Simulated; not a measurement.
**InS: short molecular dynamics**

This session takes InS and sets out to run short molecular dynamics at set temperatures.

Program: an electronic-structure code. Level of theory: DFT PBEsol, scalar-relativistic, plane waves, PAW. These are calculated values, not measurements.

### 1 The starting structure

Symmetry: Pnnm, No. 58, orthorhombic system. Conventional cell: a = 4.443 Å, b = 10.642 Å, c = 3.940 Å, α = 90.00°, β = 90.00°, γ = 90.00°. In (site symmetry m) is surrounded by 3 S at 2.56 to 2.58 Å and 1 In at 2.80 Å. S (site symmetry m) is surrounded by 3 In at 2.56 to 2.58 Å.

Coordinates:

```xyz
16
Lattice="-4.4430 0.0000 3.9400 4.4430 0.0000 3.9400 0.0000 10.6420 0.0000" Properties=species:S:1:pos:R:3 pbc="T T T"
In   -3.8876    1.2877    3.9400
In    0.5554    1.2877    3.9400
In   -0.5554    9.3543    3.9400
In    3.8876    9.3543    3.9400
In   -1.6661    4.0333    5.9100
In   -1.6661    4.0333    1.9700
In    1.6661    6.6087    1.9700
In    1.6661    6.6087    5.9100
S    -0.0222    3.7779    3.9400
S     4.4208    3.7779    3.9400
S    -4.4208    6.8641    3.9400
S     0.0222    6.8641    3.9400
S     2.1993    1.5431    1.9700
S     2.1993    1.5431    5.9100
S    -2.1993    9.0989    5.9100
S    -2.1993    9.0989    1.9700
```

The cell is taken as given, not relaxed at this level.

### 2 The perfect supercell on the trajectory's mesh

input.yaml

```yaml
crystal:
  lattice:
    - [-4.443, 0.0, 3.94]
    - [4.443, 0.0, 3.94]
    - [0.0, 10.642, 0.0]
  atoms:
    - { symbol: In, position: [0.9375, 0.0625, 0.121] }
    - { symbol: In, position: [0.4375, 0.5625, 0.121] }
    - { symbol: In, position: [0.5625, 0.4375, 0.879] }
    - { symbol: In, position: [0.0625, 0.9375, 0.879] }
    - { symbol: In, position: [0.9375, 0.5625, 0.379] }
    - { symbol: In, position: [0.4375, 0.0625, 0.379] }
    - { symbol: In, position: [0.0625, 0.4375, 0.621] }
    - { symbol: In, position: [0.5625, 0.9375, 0.621] }
    - { symbol: S, position: [0.5025, 0.4975, 0.355] }
    - { symbol: S, position: [0.0025, 0.9975, 0.355] }
    - { symbol: S, position: [0.9975, 0.0025, 0.645] }
    - { symbol: S, position: [0.4975, 0.5025, 0.645] }
    - { symbol: S, position: [0.0025, 0.4975, 0.145] }
    - { symbol: S, position: [0.5025, 0.9975, 0.145] }
    - { symbol: S, position: [0.9975, 0.5025, 0.855] }
    - { symbol: S, position: [0.4975, 0.0025, 0.855] }
  symmetry: { detect: false }
basis:
  ecutwfc: 420
kpoints:
  mp_grid: { grid: [2, 2, 1], shift: [0.5, 0.5, 0.0] }
hamiltonian:
  xc: pbesol
scf:
  occupations: { method: gaussian, width: 0.1 }
output:
  forces: true
  stress: true
  eigenvalues: true
```

On the command line:

```bash
$ dft run input.yaml --threads 4 --pin off --max-ram 5120MiB --backend cpu --events-out ev --progress --plain --runs-dir out
```

Output, shortened:

```text
Warning: RAYON_NUM_THREADS=4 ignored (pool sized by the plan → 4); use --threads N
[...]
Pseudopotentials: kind: paw
Pseudopotential: In, paw, valence charge 13, recommended cutoff 420 eV (normal), In.paw
Pseudopotential: S, paw, valence charge 6, recommended cutoff 420 eV (normal), S.paw
Functional definition: PBEsol
[...]
Crystal: 16 atoms, lattice volume = 372.585 Å³
Basis set: ecut = 420 eV, 7265 PW (Γ), exchange–correlation on 80×80×144 points (8 copies of the dense FFT grid, shifted against one another)
Bands: 92, of which v1, the nominal top of the filled ones, is band 76 counted from 1 (75 counted from 0)
Symmetry: 1 space group operations
k-points: 2 of 4 (time reversal used)
[...]
SCF iter   1: F=—  HF=-51292.212559 eV  |F-HF|=—  |Δ(HF+E_count)|=         —  Δρ=8.46e-3  dr2=4.51e-1  ethr=1.77e-3  ⟨swp⟩=7.0  Hψ=715  notcnv=0
[...]
SCF iter   7: F=-51292.086709 eV  HF=-51292.086709 eV  |F-HF|=9.46e-10  |Δ(HF+E_count)|=   8.78e-8  Δρ=1.11e-6  dr2=5.39e-9  ethr=6.58e-11  ⟨swp⟩=10.0  Hψ=673  notcnv=0
[...]
SCF converged after 7 iterations
Free energy (F): -51292.086709 eV
[...]
E sigma→0 (E₀):  -51292.086709 eV
Fermi energy:    8.357307 eV
[...]
--- Forces (eV/Å), atoms counted from 1 ---
  atom   1  In    -0.11497171     0.12978564     0.00000145
  atom   2  In    -0.11497214     0.12978622    -0.00000140
  atom   3  In     0.11497176    -0.12978691    -0.00000084
  atom   4  In     0.11497331    -0.12978581     0.00000082
  atom   5  In    -0.11497364    -0.12978527    -0.00000093
  atom   6  In    -0.11497061    -0.12978518     0.00000073
  atom   7  In     0.11497114     0.12978580    -0.00000160
  atom   8  In     0.11497358     0.12978547     0.00000102
[...]
--- Stress (GPa, compression-positive) ---
       -0.343368       0.000001      -0.000000
        0.000001      -4.018553       0.000000
       -0.000000       0.000000       0.330984
  P = ⅓ Tr σ = -1.3436 GPa (-13.436 kbar)
--- Band table (eV) ---
[...]
```

It took 3.8 s on 4 threads of Arm Neoverse N1, shared host; peak memory 0.67 GiB.

### 3 Dynamics at 2600 K

61 steps of 3 fs with no thermostat (constant energy), velocities drawn for 2600 K, at 1.10 times the reference volume.

input.yaml, as its differences from that of step 2:

```diff
@@ -2,5 +2,5 @@
   lattice:
-    - [-4.443, 0.0, 3.94]
-    - [4.443, 0.0, 3.94]
-    - [0.0, 10.642, 0.0]
+    - [-4.586420553, 0.0, 4.0671836549]
+    - [4.586420553, 0.0, 4.0671836549]
+    - [0.0, 10.9855249887, 0.0]
   atoms:
@@ -22,3 +22,2 @@
     - { symbol: S, position: [0.4975, 0.0025, 0.855] }
-  symmetry: { detect: false }
 basis:
@@ -30,3 +29,5 @@
 scf:
-  occupations: { method: gaussian, width: 0.1 }
+  occupations: { method: fermi_dirac, width: 0.2241 }
+  lower_state_search: "off"
+  convergence: { dr2_threshold: 1.0e-07 }
 output:
@@ -34,2 +35,8 @@
   stress: true
-  eigenvalues: true
+md:
+  timestep: 3.0
+  n_steps: 61
+  ensemble: nve
+  temperature: 2600.0
+  initial_velocities: maxwell_boltzmann
+  seed: 80372
```

On the command line:

```bash
$ dft run input.yaml --threads 4 --pin off --max-ram 5120MiB --backend cpu --events-out ev --progress --plain --runs-dir out
```

Output, shortened:

```text
Warning: md: disabling space-group detection — thermal motion breaks the input geometry's symmetry, so no spatial operation reduces the k-mesh or symmetrises the density; time reversal is kept, so that k and −k are solved as one point where they differ and the mesh holds both, and exact [...]
Warning: output.stress: scf.convergence.dr2_threshold = 1e-7 eV (the SCF's general default) is looser than the 1.6e-9 eV advised for a printed stress (1e-10 eV for each atom of the cell: 16). What an SCF threshold leaves in a stress goes as its square root, and in the free energy as the [...]
Warning: RAYON_NUM_THREADS=4 ignored (pool sized by the plan → 4); use --threads N
band count auto-derived: 99 (N_el = 152.0; filled up to band 76; 92 by the electrons, moments and atoms)
[...]
Pseudopotentials: kind: paw
Pseudopotential: In, paw, valence charge 13, recommended cutoff 420 eV (normal), In.paw
Pseudopotential: S, paw, valence charge 6, recommended cutoff 420 eV (normal), S.paw
Functional definition: PBEsol
[...]
Crystal: 16 atoms, lattice volume = 409.844 Å³
Basis set: ecut = 420 eV, 7983 PW (Γ), exchange–correlation on 90×90×150 points (8 copies of the dense FFT grid, shifted against one another)
Bands: 99, of which v1, the nominal top of the filled ones, is band 76 counted from 1 (75 counted from 0)
Symmetry: 1 space group operations
k-points: 2 of 4 (time reversal used)
[...]
SCF iter   1: F=—  HF=-51291.302368 eV  |F-HF|=—  |Δ(HF+E_count)|=         —  Δρ=7.62e-3  dr2=4.52e-1  ethr=1.77e-3  ⟨swp⟩=6.0  Hψ=779  notcnv=0
[...]
md step     0: t =     0.00 fs  T =  2600.0 K  F+E_penalty+E_count = -51291.16872644 eV  E_kin = 5.041140 eV  conserved = -51286.12758649 eV  P_inst = -4.7204 GPa  (7 SCF iters)
[...]
md step     3: t =     9.00 fs  T =  2428.9 K  F+E_penalty+E_count = -51290.83785191 eV  E_kin = 4.709305 eV  conserved = -51286.12854664 eV  P_inst = -4.0720 GPa  (6 SCF iters)
[...]
md step     6: t =    18.00 fs  T =  1888.6 K  F+E_penalty+E_count = -51289.78707419 eV  E_kin = 3.661903 eV  conserved = -51286.12517147 eV  P_inst = -2.8994 GPa  (3 SCF iters)
[...]
md step     9: t =    27.00 fs  T =  1268.0 K  F+E_penalty+E_count = -51288.57674156 eV  E_kin = 2.458607 eV  conserved = -51286.11813413 eV  P_inst = -1.8123 GPa  (3 SCF iters)
md step    10: t =    30.00 fs  T =  1129.1 K  F+E_penalty+E_count = -51288.30669783 eV  E_kin = 2.189185 eV  conserved = -51286.11751241 eV  P_inst = -1.6117 GPa  (6 SCF iters)
md step    11: t =    33.00 fs  T =  1040.1 K  F+E_penalty+E_count = -51288.13500129 eV  E_kin = 2.016744 eV  conserved = -51286.11825737 eV  P_inst = -1.5166 GPa  (3 SCF iters)
```

### 4 The log goes on: dynamics (nve) at 2600 K, volume x 1.1

Output, continued, shortened:

```text
md step    12: t =    36.00 fs  T =   995.8 K  F+E_penalty+E_count = -51288.05056136 eV  E_kin = 1.930733 eV  conserved = -51286.11982824 eV  P_inst = -1.5184 GPa  (3 SCF iters)
[...]
md step    24: t =    72.00 fs  T =  1268.4 K  F+E_penalty+E_count = -51288.58352759 eV  E_kin = 2.459258 eV  conserved = -51286.12426956 eV  P_inst = -2.9405 GPa  (3 SCF iters)
[...]
md step    36: t =   108.00 fs  T =  1250.5 K  F+E_penalty+E_count = -51288.54727246 eV  E_kin = 2.424528 eV  conserved = -51286.12274464 eV  P_inst = -2.6409 GPa  (3 SCF iters)
[...]
md step    48: t =   144.00 fs  T =   957.9 K  F+E_penalty+E_count = -51287.97986195 eV  E_kin = 1.857326 eV  conserved = -51286.12253573 eV  P_inst = -3.1257 GPa  (3 SCF iters)
[...]
E sigma→0 (E₀):  -51288.503447 eV
Entropy (-TS):   -0.187528 eV (-11.721 meV/atom)
Fermi energy:    6.936760 eV
[...]
--- Forces (eV/Å), atoms counted from 1 ---
  atom   1  In     1.06830664    -1.86753813     0.29068512
  atom   2  In     0.36524071     0.63366095    -0.31672137
  atom   3  In    -0.16236386     0.55483513    -0.10503216
  atom   4  In    -0.64253274    -0.86272661     0.04314592
  atom   5  In     0.52543235     0.46816466    -0.31833926
  atom   6  In    -1.01619969     0.55342204     0.73243770
  atom   7  In    -0.36668798     0.32738148    -0.06017108
  atom   8  In     0.28850826     0.18979544     0.65366151
[...]
--- Stress (GPa, compression-positive) ---
       -5.764933      -0.087397      -0.586020
       -0.087397      -4.971889       0.460452
       -0.586020       0.460452      -4.050024
  P = ⅓ Tr σ = -4.9289 GPa (-49.289 kbar)
--- MD trajectory: 61 steps, t = 0.0 → 183.0 fs ---
  final state: T = 1276.2 K   F+E_penalty+E_count = -51288.59721141 eV   E_kin = 2.474355 eV
  conserved energy: peak-to-peak 1.103e-2 eV (6.896e-4 eV/atom) over 183.0 fs
```

Run time: 3.5 min. Hardware: 4 threads of Arm Neoverse N1, shared host; peak memory 0.83 GiB.

### 5 Along the run

One row in 3; energies are changes from the first frame, and the pressure holds the kinetic part:

| time (fs) | T (K) | potential (meV/atom) | conserved (meV/atom) | pressure (GPa) |
| --- | --- | --- | --- | --- |
| 0.0 | 2600 | 0.0 | 0.00 | -4.7 |
| 9.0 | 2429 | 20.7 | -0.06 | -4.1 |
| 18.0 | 1889 | 86.4 | 0.15 | -2.9 |
| 27.0 | 1268 | 162.0 | 0.59 | -1.8 |
| 36.0 | 996 | 194.9 | 0.48 | -1.5 |
| 45.0 | 1008 | 193.2 | 0.27 | -1.9 |
| 54.0 | 1074 | 185.2 | 0.30 | -2.4 |
| 63.0 | 1170 | 173.6 | 0.29 | -2.8 |
| 72.0 | 1268 | 161.6 | 0.21 | -2.9 |
| 81.0 | 1289 | 159.0 | 0.21 | -2.8 |
| 90.0 | 1241 | 164.9 | 0.31 | -2.6 |
| 99.0 | 1225 | 167.0 | 0.32 | -2.5 |
| 108.0 | 1250 | 163.8 | 0.30 | -2.6 |
| 117.0 | 1284 | 159.7 | 0.29 | -2.9 |
| 126.0 | 1290 | 158.9 | 0.21 | -3.2 |
| 135.0 | 1188 | 171.3 | 0.17 | -3.3 |
| 144.0 | 958 | 199.3 | 0.32 | -3.1 |
| 153.0 | 780 | 221.0 | 0.52 | -2.9 |
| 162.0 | 848 | 212.7 | 0.37 | -3.1 |
| 171.0 | 1041 | 189.1 | 0.25 | -3.6 |
| 180.0 | 1220 | 167.6 | 0.30 | -4.1 |

Frames as positions (Å) and forces (eV/Å):

```xyz
16
Lattice="-4.586 0.000 4.067 4.586 0.000 4.067 0.000 10.986 0.000" Properties=species:S:1:pos:R:3:forces:R:3 pbc="T T T" time_fs=123.0 T_K=1296
In   -3.992    1.357    4.209   -1.098    0.629    0.318
In    0.350    0.979    4.600    0.209    1.148   -0.431
In   -0.478    9.308    4.088   -0.427    0.350   -0.384
In    3.816    9.910    3.904    0.581   -0.605    0.578
In   -1.840    4.188    6.031   -0.441   -0.103    0.693
In   -1.514    4.019    1.953   -0.205    0.365    0.346
In    1.867    7.250    2.011    0.073   -1.287    0.090
In    2.137    6.750    5.483    0.072    0.464    0.435
S    -0.197    3.756    4.217    0.369   -0.313   -0.501
S     4.596    4.159    4.005   -0.196   -0.990    0.253
S    -4.559    7.337    4.391   -0.524    0.373   -1.063
S    -0.346    6.872    4.387    0.463    0.140   -0.470
S     1.949    1.508    2.164    0.662    0.792    0.804
S     2.098    1.707    6.443    0.768   -0.219   -1.634
S    -2.431    9.710    6.110   -0.042   -0.048   -0.051
S    -2.349    9.540    1.748   -0.263   -0.697    1.017
16
Lattice="-4.586 0.000 4.067 4.586 0.000 4.067 0.000 10.986 0.000" Properties=species:S:1:pos:R:3:forces:R:3 pbc="T T T" time_fs=183.0 T_K=1276
In   -4.160    1.530    4.281    1.068   -1.868    0.291
In    0.207    1.187    4.540    0.365    0.634   -0.317
In   -0.496    9.312    4.128   -0.162    0.555   -0.105
In    4.063    9.948    3.966   -0.643   -0.863    0.043
In   -1.970    4.169    6.188    0.525    0.468   -0.318
In   -1.404    3.823    1.982   -1.016    0.553    0.732
In    1.979    7.010    1.783   -0.367    0.327   -0.060
In    2.083    6.833    5.486    0.289    0.190    0.654
S    -0.044    3.940    4.203   -0.538   -0.219    0.448
S     4.648    3.782    4.015   -0.171    2.377   -0.354
S    -4.827    7.431    4.120    0.486   -0.360   -0.016
S    -0.187    6.818    4.125    0.007    0.241   -0.442
S     2.027    1.849    2.518   -0.309   -1.235   -0.988
S     2.368    1.370    6.408   -0.550    0.487   -0.364
S    -2.411    9.629    6.000    0.338   -0.463    0.348
S    -2.652    9.586    1.802    0.677   -0.825    0.449
```

Pair distribution functions g(r) over the second half, up to half the cell's height:

| r (Å) | In-S | In-In | S-S |
| --- | --- | --- | --- |
| 2.15 | 0.0 | 0.0 | 0.0 |
| 2.25 | 0.3 | 0.0 | 0.0 |
| 2.35 | 1.4 | 0.0 | 0.0 |
| 2.45 | 2.6 | 0.0 | 0.0 |
| 2.55 | 2.7 | 0.0 | 0.0 |
| 2.65 | 2.5 | 0.3 | 0.0 |
| 2.75 | 3.2 | 0.8 | 0.5 |
| 2.85 | 2.9 | 1.4 | 0.6 |
| 2.95 | 0.9 | 0.8 | 0.6 |

### 6 What came out

```
                                                 quantity                 value
               mean temperature, second half (2600 K run)  1113 K, spread 178 K
                  mean pressure, second half (2600 K run)              -3.1 GPa
mean potential energy above the perfect cell (2600 K run)          238 meV/atom
       mean square move, first to last frame (2600 K run)    In 0.22, S 0.13 Å²
      largest change of the conserved energy (2600 K run)         0.63 meV/atom
```

Over the second half of the 2600 K run the temperature averages 1113 K, with a standard deviation of 178 K; without a thermostat part of the starting kinetic energy has gone into potential energy. The conserved energy moves by 0.63 meV/atom, 0.2 % of the kinetic energy at the starting temperature, which is small. Among the stored frames no atom gets farther than 0.9 Å from its first place (drift of the whole removed), against a shortest distance of 2.64 Å, so within this short run the atoms stay near their sites. Runs this short are not equilibrated, so the means are rough.
